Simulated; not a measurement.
# Pressure against volume: MgPd

```cif
data_structure
_symmetry_space_group_name_H-M 'Pm-3m'
_symmetry_Int_Tables_number 221
_cell_length_a 3.1600
_cell_length_b 3.1600
_cell_length_c 3.1600
_cell_angle_alpha 90.000
_cell_angle_beta 90.000
_cell_angle_gamma 90.000
_cell_volume 31.55
loop_
_atom_site_label
_atom_site_type_symbol
_atom_site_symmetry_multiplicity
_atom_site_Wyckoff_symbol
_atom_site_fract_x
_atom_site_fract_y
_atom_site_fract_z
_atom_site_occupancy
Mg1 Mg 1 a 0.00000 0.00000 0.00000 1
Pd1 Pd 1 b 0.50000 0.50000 0.50000 1
```

The runs use the primitive cell with vectors (3.160, 0.000, 0.000), (0.000, 3.160, 0.000), (0.000, 0.000, 3.160) Å, to which the k mesh refers.

The cell is COD entry 1538006, as deposited and not checked against the literature; nothing was relaxed.

Spin polarisation is left out, and whether a magnetic state lies lower isn't shown here.

Levels of theory: DFT, PBE, all-electron LAPW, scalar-relativistic; DFT, PBE, PAW with the program's default frozen-core files, scalar-relativistic.

For LAPW: a Γ-centred 12×12×12 k mesh, Fermi–Dirac smearing of 0.03 eV, basis error target 1 meV/atom, no spin polarisation. PAW takes a cutoff of 420 eV at this cell. The runs share mesh, smearing and spin set-up. Plane-wave (PAW) pressures include the program's estimate of the Pulay term.

The cell above is scaled evenly, with fractional coordinates and shape held.

```csv
V/V(cell),V (Å³/atom),"P, LAPW (GPa)","P, PAW (GPa)","free energy over the lowest listed, PAW (meV/atom)"
0.9500,14.988,?,?,?
0.9750,15.383,5.19,5.24,12.2
1.0000,15.777,2.37,2.42,2.9
1.0250,16.172,-0.08,-0.03,0.0
1.0500,16.566,-2.22,-2.17,2.8
```

(1) Fill in the row V/V(cell) = 0.9500.

(2) What do Birch–Murnaghan fits to the pressures give?

Results:

(1) P, LAPW (GPa) = 8.42, P, PAW (GPa) = 8.47, free energy over the lowest listed, PAW (meV/atom) = 29.0.

(2) LAPW: V0 = 16.16 Å³/atom, B0 = 94 GPa, B0′ = 4.6; PAW: V0 = 16.17 Å³/atom, B0 = 94 GPa, B0′ = 4.6.

Timing: 10 timed runs behind this (inputs of 2 atoms) took 3.2 to 14 s of wall time each (median 10 s), on one thread (processor not recorded). The program was a development build.
